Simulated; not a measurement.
## KZnAs, a database entry at a rescaled volume

```
K Zn As
1.0
     4.23287    0.00000    0.00000
    -2.11643    3.66577    0.00000
     0.00000    0.00000   10.24094
K Zn As
2 2 2
Direct
  0.00000 0.00000 0.00000
  0.00000 0.00000 0.50000
  0.33330 0.66670 0.75000
  0.66660 0.33330 0.25000
  0.33330 0.66670 0.25000
  0.66660 0.33330 0.75000
```

Single point with PBE, no spin polarisation. Cutoff 420 eV, PAW datasets, 7×7×3 Γ-centred k mesh, fermi-dirac filling (width 0.0223 eV).

- Formation energy: -0.48 eV an atom against the elements' usual phases (free molecules for gases, crystals otherwise, with no correction for O₂ or N₂), so it is bound against them; other compounds may still compete. Relaxing would lower it.
- Electronic structure: The gap is 0.36 eV, direct at the points sampled.
- Stress: The pressure is 0.9 GPa (compression positive), so with the atoms held at these fractions the cell would first expand.
- Charges: Bader charges in e: K +0.75, Zn +0.30, As -1.05. In the mean K gives up most and As takes most.
- Band edges: Within 0.7 eV of the edges, the states project mainly on As p (88 %) below the gap and on As s (29 %), Zn s (29 %) and K s (24 %) above it.

Origin: a database entry at a rescaled volume.

Time and hardware: the run behind this (6 atoms in its input) took 58 s on one thread (processor not recorded). The program was a development build.
